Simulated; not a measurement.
# How far is PAW off for Os?

```yaml
crystal:
  lattice:
    - [2.73410, 0.00000, 0.00000]
    - [-1.36705, 2.36780, 0.00000]
    - [0.00000, 0.00000, 4.31970]
  atoms:
    - { symbol: Os, position: [0.33333, 0.66667, 0.25000] }
    - { symbol: Os, position: [0.66667, 0.33333, 0.75000] }
```

Atom numbers follow the list: Os1, Os2.

The geometry is COD entry 9017843, unchecked; take it as a test cell.

Spin–orbit coupling is left out, though it moves levels of the heavy atoms by tenths of an eV or more.

All numbers are computed: DFT, r2SCAN, PAW with the program's default frozen-core files, scalar-relativistic; DFT, r2SCAN, all-electron LAPW, scalar-relativistic.

For PAW: a Γ-centred 17×17×10 k mesh, Fermi–Dirac smearing of 0.08 eV, cutoff 500 eV, no spin polarisation; the PAW files were made with PBE, and the program remakes their frozen cores for this functional. LAPW targets a basis error of 1 meV/atom. The runs share mesh, smearing and spin set-up. Plane-wave (PAW) pressures include the program's estimate of the Pulay term.

Stress and pressure are positive in compression.

Levels count from the Fermi level.

| quantity | PAW | LAPW |
| --- | --- | --- |
| pressure (GPa) | 1.01 | ? |
| stress xx (GPa) | 1.41 | 1.45 |
| stress zz (GPa) | 0.22 | 0.25 |
| highest filled level at K (eV) | -1.451 | -1.451 |
| lowest empty level at K (eV) | 1.528 | 1.528 |
| highest filled level at Γ (eV) | -0.061 | -0.061 |
| highest filled level at L (eV) | -0.246 | -0.247 |
| lowest empty level at L (eV) | 2.446 | 2.446 |

Task: Give the missing entry: row "pressure (GPa)", column "LAPW".

Result: 1.05.

Timing: of two timed runs behind this (inputs of 2 atoms), the shorter took 16 s of wall time and the longer 1.8 min, on one thread of Arm Neoverse V1. Launch command: `dft run input.yaml --threads 1 --pin off --max-ram 2048MiB --backend cpu --events-out ev --progress --plain --runs-dir out`. The hosts were shared with other jobs. The program was a development build.
